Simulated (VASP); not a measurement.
The system is TlBr.

```
Tl Br
1.0
     0.00000    3.34204    3.34204
     3.34204    0.00000    3.34204
     3.34204    3.34204    0.00000
Tl Br
1 1
Direct
  0.00000 0.00000 0.00000
  0.50000 0.50000 0.50000
```

The cell comes from a database or a generator and needn't be the stable form of this composition.

| Quantity | Value |
| --- | --- |
| Program | VASP 6.6.1 |
| Task | single point |
| Functional | PBE |
| Potentials or basis | VASP PAW PBE potentials, release 64 (Tl_d, Br) |
| Cutoff | 520 eV |
| k mesh | 7 × 7 × 7 |
| Occupations | fermi-dirac, width 0.05 eV |
| Spin | no spin polarisation |

On this cell: pressure 0.7 GPa; largest force zero by symmetry; band gap on the k mesh 2.44 eV, direct.

The same run follows on a disturbed copy (atoms moved at random, drawn with an rms of 0.05 Å):

```
Tl Br
1.0
     0.00000    3.34204    3.34204
     3.34204    0.00000    3.34204
     3.34204    3.34204    0.00000
Tl Br
1 1
Direct
  0.00251 0.00106 0.99407
  0.48750 0.50666 0.49546
```

**Question.** What changes?

**Answer.** The energy moves by +0.6 meV/atom; pressure 0.7 GPa; largest force 0.038 eV/Å; band gap on the k mesh 2.44 eV, direct.

Forces in eV/Å, atoms in the order of the input:
```
Tl   0.015 -0.029 -0.020
Br  -0.015  0.029  0.020
```

Caveats: spin-orbit coupling is left out, which as a rule narrows the gap of such compounds by several tenths of an eV; an odd mesh through Γ misses points on the zone boundary, where band edges often lie.

Of two timed runs behind this (PBE single point; inputs of 2 atoms), the shorter took 13 s of wall time and the longer 1.8 min, on one MPI rank of Intel Xeon 6975P-C (Granite Rapids). Launch command: `mpirun -np 1 vasp_std > vasp.out`. The hosts were shared with other jobs.
